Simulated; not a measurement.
Crystal: PIr2.

```xyz
3
Lattice="0.0000 2.7675 2.7675 2.7675 0.0000 2.7675 2.7675 2.7675 0.0000" Properties=species:S:1:pos:R:3 pbc="T T T"
Ir    4.1513    4.1513    4.1513
Ir    1.3838    1.3838    1.3838
P     0.0000    0.0000    0.0000
```

- Program: an electronic-structure code
- Task: relaxation of cell and atoms
- Functional: RPBE
- Dispersion: D4
- Potentials or basis: built-in PAW
- Cutoff: 420 eV (not typed: the program's choice for these potentials)
- k mesh: 8 × 8 × 8
- Occupations: fermi-dirac, width 0.05 eV
- Spin: no spin polarisation

At the start: volume 14.13 Å³/atom.

Task: Where does the relaxation end?

Result: It ends after 5 steps and the volume is 13.91 Å³/atom (-1.6 %); space group Fm-3m (No. 225, to 0.05 Å).

The path:
| step | energy change (eV) | largest force (eV/Å) | volume (Å³) |
| --- | --- | --- | --- |
| 1 | 0.0000 | 0.0000 | 42.39 |
| 2 | -0.0091 | 0.0000 | 41.50 |
| 3 | -0.0103 | 0.0000 | 41.74 |
| 4 | -0.0103 | 0.0000 | 41.73 |
| 5 | -0.0100 | 0.0000 | 41.73 |

Final structure:
```yaml
crystal:
  lattice:
    - [0.00000, 2.75297, 2.75297]
    - [2.75297, 0.00000, 2.75297]
    - [2.75297, 2.75297, 0.00000]
  atoms:
    - { symbol: Ir, position: [0.75000, 0.75000, 0.75000] }
    - { symbol: Ir, position: [0.25000, 0.25000, 0.25000] }
    - { symbol: P, position: [0.00000, 0.00000, 0.00000] }
```

Caveat: the plane-wave basis is chosen anew once the cell has moved, so the energies of steps on either side of that aren't comparable; the PAW data sets come from PBE, with cores solved anew for the run's functional, which leaves a small shift of forces and pressure.

Timing: the RPBE+D4 cell relaxation behind this (3 atoms in its input) took 2.1 s on 2 threads of AMD EPYC 9R45 (Zen 5), with a peak memory of 0.4 GiB. Launch command: `dft run input.yaml --threads 2 --pin off --max-ram 5632MiB --backend cpu --events-out ev --progress --plain --runs-dir out`. The host was shared with other jobs. The program was a development build.
